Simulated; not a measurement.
(Ga,In) mixing in the structure of GaP

Method: DFT PBEsol, scalar-relativistic, plane waves, PAW. Settings: 420 eV cutoff, 8×4×4 k-mesh, Gaussian smearing of 0.02 eV, no spin polarisation.

Reference structure (relaxed):

```
CELL_PARAMETERS angstrom
1.91641 3.31933 0.00000
0.00000 0.00000 6.31831
5.74924 -3.31933 0.00000
ATOMIC_POSITIONS crystal
Ga 0.50000 0.50006 0.16667
Ga 0.00000 0.50006 0.66667
Ga 0.50000 0.00006 0.83333
Ga 0.00000 0.00006 0.33333
P 0.50000 0.87394 0.16667
P 0.00000 0.87394 0.66667
P 0.50000 0.37394 0.83333
P 0.00000 0.37394 0.33333
```

In takes some of the 4 Ga sites (atoms counted from 1 in the order above); cell and atoms are relaxed within the symmetry of each ordered start. The mixing energy is per mixed site over the two end members in this structure and cell, which needn't be the stable phases, so a gain doesn't show that the mixture is stable. These are small ordered cells, not random alloys. Gaps are Kohn–Sham gaps, read on the k-mesh where the zone wasn't searched.

End members: GaP at 20.10 Å³/atom and InP at 25.39 Å³/atom.

Task: Do Ga and In mix with a gain or a cost in energy here?

Result: With a cost in all cells computed: 40.8 meV/site at x = 0.250 (sites 4), 31.9 meV/site at x = 0.500 (sites 1 3), 73.8 meV/site at x = 0.500 (sites 3 4), 36.2 meV/site at x = 0.750 (sites 2 3 4).

Task: How well does Vegard's rule hold for the volume?

Result: The excess over the straight line is -0.36 % at x = 0.250, -0.60 % at x = 0.500, -0.24 % at x = 0.500, -0.37 % at x = 0.750.

Cost: 6 runs of about 16 core-minutes in all, on Intel Xeon Platinum 8259CL (Skylake/Cascade Lake) (shared hosts).